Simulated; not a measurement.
**Trial structures of Al₂GaN₃**

Al₂GaN₃ was placed in 8 structures, taken from a database of computed structures, borrowed from other compounds or built from prototypes, and relaxed with PBEsol and then r2SCAN+rVV10, symmetry kept. Energies are static, from a final single point; gaps are the least over its mesh and special points. Computed values for non-magnetic cells; some structures come from databases, others from prototypes and may be hypothetical.

```
                      start  ends in  volume (Å³/atom)  energy, r2SCAN+rVV10 (meV/atom)  gap, r2SCAN+rVV10 (eV)    shaken (PBEsol)
database cell Cm (12 atoms)       Cm             10.68                                0                    3.88         not tested
     K2NaCl3 type (No. 164)    P-3m1              8.58                              263                    3.65  returns (6 atoms)
      Sr2PdO3 type (No. 71)     Immm             10.69                             1171                   metal     falls 1056 meV
    Li2GaCu3 type (No. 166)     R-3m             11.41                             1441                   metal     falls 1288 meV
      Ca2CuO3 type (No. 71)     Immm             10.69                             1171                   metal      falls 835 meV
      Cu2GeS3 type (No. 44)     Imm2             10.69                               12                    3.82  returns (6 atoms)
    Hf2CuSb3 type (No. 115)    P-4m2             11.27                              637                   metal      falls 349 meV
      Li2HfO3 type (No. 12)     Immm              8.59                              269                    3.45  returns (6 atoms)
```
Energies count from the lowest cell; the last column tells what a randomly displaced small cell does when relaxed without symmetry, which tests only the distortions that fit it.

Of the symmetric cells the lowest is the one started from database cell Cm (12 atoms), which ends in Cm (No. 8), 12 meV an atom below the next (Cu2GeS3 type (No. 44)). With PBEsol some shaken cells land within 15 meV an atom of the lowest symmetric one. Other structures, not tried here, could lie lower.

The start from Ca2CuO3 type (No. 71) relaxes into the same structure as Sr2PdO3 type (No. 71). The falls are PBEsol's, in meV an atom on the shaken cell's own mesh; a cell that falls isn't a minimum, and its place in the table may change once it distorts.

The cells in order of energy (the first three):
- database cell Cm (12 atoms): Cm, 10.68 Å³ an atom. Around Al lie 4 N at 1.88–1.91 Å; around Al lie 4 N at 1.89–1.90 Å; around Ga lie 4 N at 1.93–1.95 Å; around N lie 3 Al at 1.89 Å and 1 Ga at 1.95 Å (further sites aren't listed).
- Cu2GeS3 type (No. 44): Imm2, 10.69 Å³ an atom. Al has 4 N at 1.88–1.89 Å; Ga has 4 N at 1.94–1.95 Å; N has 3 Al at 1.89 Å and 1 Ga at 1.95 Å; N has 2 Al at 1.88 Å and 2 Ga at 1.94 Å.
- K2NaCl3 type (No. 164): P-3m1, 8.58 Å³ an atom. Al has 6 N at 2.03–2.04 Å; Ga has 6 N at 2.08 Å; N has 3 Al at 2.03 Å and 3 Ga at 2.08 Å; N has 6 Al at 2.04 Å.

The lowest symmetric cell:
```
Al Ga N
1.0
     5.72896   -1.56338    0.00019
     5.72896    1.56338    0.00019
    -1.89240    0.00000    7.15648
Al Ga N
4 2 6
Direct
  0.94419 0.94419 0.38926
  0.88891 0.88891 0.77673
  0.22303 0.22303 0.44449
  0.55402 0.55402 0.11315
  0.27715 0.27715 0.05760
  0.60966 0.60966 0.72177
  0.14755 0.14755 0.18503
  0.48155 0.48155 0.85263
  0.81832 0.81832 0.51506
  0.76456 0.76456 0.90150
  0.09523 0.09523 0.56436
  0.43119 0.43119 0.24322
```

Wall times with 6 to 12 atoms in the input: r2SCAN+rVV10 single point (8 runs), 8.3 to 60 s each; PBEsol relaxation (15 runs), 16 s to 7.6 min each; r2SCAN+rVV10 relaxation (8 runs), 30 s to 3.5 min each. They ran on 2 to 4 threads of various AMD EPYC and Arm Neoverse processors. Launch command of the longest: `dft run input.yaml --threads 2 --pin off --max-ram 2211MiB --backend cpu --events-out ev --progress --plain --runs-dir out`. The times give a sense of scale, and aren't a controlled comparison. The hosts were shared, so the times are rough. The program was a development build.
